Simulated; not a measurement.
## Mechanical response of MgTe (F-43m)

```
Mg Te
1.0
     0.00000    3.23200    3.23200
     3.23200    0.00000    3.23200
     3.23200    3.23200    0.00000
Mg Te
1 1
Direct
  0.00000 0.00000 0.00000
  0.25000 0.25000 0.25000
```

Level of theory, where no other is named: r²SCAN, all-electron LAPW, scalar-relativistic. k mesh 8×8×8, fixed occupations, basis error target 1 meV/atom. The cell was relaxed by PAW under this functional. This phase needn't be the one found at ambient conditions.

The cell is cubic and carries a residual pressure of 0.02 GPa at this level. Each strain component that symmetry leaves independent is applied at ±0.005, the ions relax wherever a strain frees them, and the stress (tension positive, GPa) is read. Shears are engineering strains, γ = 2ε.

```
strain    size      σxx      σyy      σzz      σyz     σxz     σxy
    xx  -0.005  -0.2680  -0.1874  -0.1874   0.0000  0.0000  0.0000
    xx  +0.005   0.2179   0.1339   0.1339   0.0000  0.0000  0.0000
    yz  -0.005  -0.0238  -0.0243  -0.0243  -0.0965  0.0000  0.0000
    yz  +0.005  -0.0238  -0.0243  -0.0243   0.0965  0.0000  0.0000
```

A central difference gives one constant, for example C11 ≈ (0.2179 − (-0.2680))/(0.01) = 48.6 GPa; the program then imposes the crystal's symmetry on the whole matrix.

Question: What are the independent elastic constants?

Answer: C11 = 48.6, C12 = 32.1, C44 = 19.3 GPa.

Question: Do they meet the Born conditions?

Answer: C11 − C12 = 16.5, C11 + 2C12 = 112.8 and C44 = 19.3 GPa must all be positive, so the crystal is elastically stable; that says nothing yet of its phonons.

Question: What moduli does a random aggregate of grains have?

Answer: B = (C11 + 2C12)/3 = 37.6 GPa. G_V = (C11 − C12 + 3C44)/5 = 14.9 and G_R = 5(C11 − C12)C44/(4C44 + 3(C11 − C12)) = 12.5, so G_H = 13.7 GPa. Then E = 9BG/(3B + G) = 36.7 GPa, ν = (3B − 2G)/(6B + 2G) = 0.338 and B/G = 2.74, on the ductile side of Pugh's 1.75 (a rule of thumb, made for metals; it doesn't predict ductility here).

Question: With the density of 3.736 g/cm³, how fast does sound travel, and what Debye temperature follows?

Answer: 

| direction | slow (m/s) | middle (m/s) | fast (m/s) |
| --- | --- | --- | --- |
| [100] | 2273 | 2273 | 3607 |
| [110] | 1485 | 2273 | 3996 |
| [111] | 1786 | 1786 | 4118 |

The mean of v⁻³ over directions and branches gives v_m = 2127 m/s and θ_D = (ħ/k_B) v_m (6π²n)^(1/3) = 196 K, n being atoms per volume. Young's modulus spans 23 to 49 GPa over directions, and the universal anisotropy index is 0.92.

Question: How far do the constants move if PAW replaces LAPW in the same cell?

Answer: 

```
constant  LAPW (GPa)  PAW (GPa)  difference
     C11        48.6       48.5        -0.1
     C12        32.1       32.1         0.0
     C44        19.3       19.2        -0.1
```

Question: What happens at 30 GPa (cell relaxed there)?

Answer: The volume falls to 0.6881 of its value, and C11 = 129.4, C12 = 145.9, C44 = -9.0 GPa (slopes of the stress), in this structure whether or not another phase takes over. The matrix has a negative eigenvalue there, so the lattice is mechanically unstable at that pressure.

Known limits: constants at zero field, no piezoelectric stiffening; the frozen-core PAW files of the compared runs were fitted under PBE, their cores solved anew for this functional.

Cost: 3 timed runs behind this (r2SCAN elastic-constant; inputs of 2 atoms) needed 3.4 to 5.6 min of wall time each, on one thread of Arm Neoverse V1. Launch command: `dft run input.yaml --threads 1 --pin off --max-ram 2560MiB --backend cpu --events-out ev --progress --plain --runs-dir out`. The hosts were shared with other jobs. The program was a development build.
